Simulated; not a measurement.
Crystal: ZnGeAs2.

```
CELL_PARAMETERS angstrom
-2.83500 2.83500 5.57500
2.83500 -2.83500 5.57500
2.83500 2.83500 -5.57500
ATOMIC_POSITIONS crystal
As 0.13900 0.62500 0.01400
As 0.87500 0.86100 0.48600
As 0.61100 0.12500 0.98600
As 0.37500 0.38900 0.51400
Ge 0.25000 0.75000 0.50000
Ge 0.50000 0.50000 0.00000
Zn 0.75000 0.25000 0.50000
Zn 0.00000 0.00000 0.00000
```

Base run:

```yaml
Program: an electronic-structure code
Functional: r2SCAN
Potentials_or_basis: built-in PAW
Cutoff: 500 eV
Density_cutoff: 2000 eV
k_mesh: 7 × 7 × 7
Occupations: fermi-dirac, width 0.05 eV
Spin: no spin polarisation
```

Its results: band gap on the k mesh 0.77 eV, direct; pressure 0.9 GPa; largest force 0.790 eV/Å.

Problem. The run is repeated on the same cell with these changes: functional from r2SCAN to LDA; cutoff from 500 eV to 420 eV; density cutoff from 2000 eV to 1680 eV. What comes out?

Solution. Band gap on the k mesh 0.13 eV, direct; pressure -1.6 GPa; largest force 0.881 eV/Å.

r2SCAN gives the wider gap, since meta-GGAs in the generalised Kohn-Sham scheme recover part of the derivative discontinuity.

Caveats: the PAW data sets come from PBE, with cores solved anew for the run's functional, which leaves a small shift of forces and pressure.

Not every run made on this cell is shown here.

Wall-clock times with 8 atoms in the input: LDA band structure, 15 s; r2SCAN band structure, 18 s. They ran on 4 threads of AMD EPYC 9R45 (Zen 5). Launch command: `dft run input.yaml --threads 4 --pin off --max-ram 11264MiB --backend cpu --events-out ev --progress --plain --runs-dir out`. Each time covers all that its run computed. The hosts were shared, and the program was a development build.
